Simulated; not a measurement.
Crystal: PtS2.

```
Pt S
1.0
     3.54320    0.00000    0.00000
    -1.77160    3.06850    0.00000
     0.00000    0.00000    5.03880
Pt S
1 2
Direct
  0.00000 0.00000 0.00000
  0.66667 0.33333 0.77300
  0.33333 0.66667 0.22700
```

Base run:

```yaml
Program: an electronic-structure code
Functional: r2SCAN
Potentials_or_basis: all-electron LAPW, scalar-relativistic
Cutoff: 274 eV (chosen from the basis error)
Basis_error_allowed: 0.002 eV/atom
k_mesh: 9 × 9 × 5
Occupations: fermi-dirac, width 0.05 eV
Spin: no spin polarisation
```

Its results: band gap on the k mesh 1.20 eV, indirect (least direct gap 1.26 eV); pressure 9.3 GPa; largest force 1.217 eV/Å.

Q: After a change of settings the same cell gave: band gap on the k mesh 0.96 eV, indirect (least direct gap 1.00 eV); pressure 6.4 GPa; largest force 0.951 eV/Å. Which change was it?
A. functional from r2SCAN to LDA
B. functional from r2SCAN to PBEsol
C. functional from r2SCAN to PBE

A: B.

r2SCAN gives the wider gap, since meta-GGAs in the generalised Kohn-Sham scheme recover part of the derivative discontinuity.

Caveats: spin-orbit coupling is left out, which moves the levels of the heavy elements; forces of over 1 eV/Å show positions far from the minimum, so gaps and moduli don't describe the material at rest (some runs).

Wall time of the runs with 3 atoms in the input: LDA band structure, 27 s; PBEsol band structure, 28 s; PBE band structure, 28 s; r2SCAN band structure, 32 s. They ran on 2 threads of Arm Neoverse V1. This isn't a like-for-like benchmark. The hosts were shared, and the program was a development build.
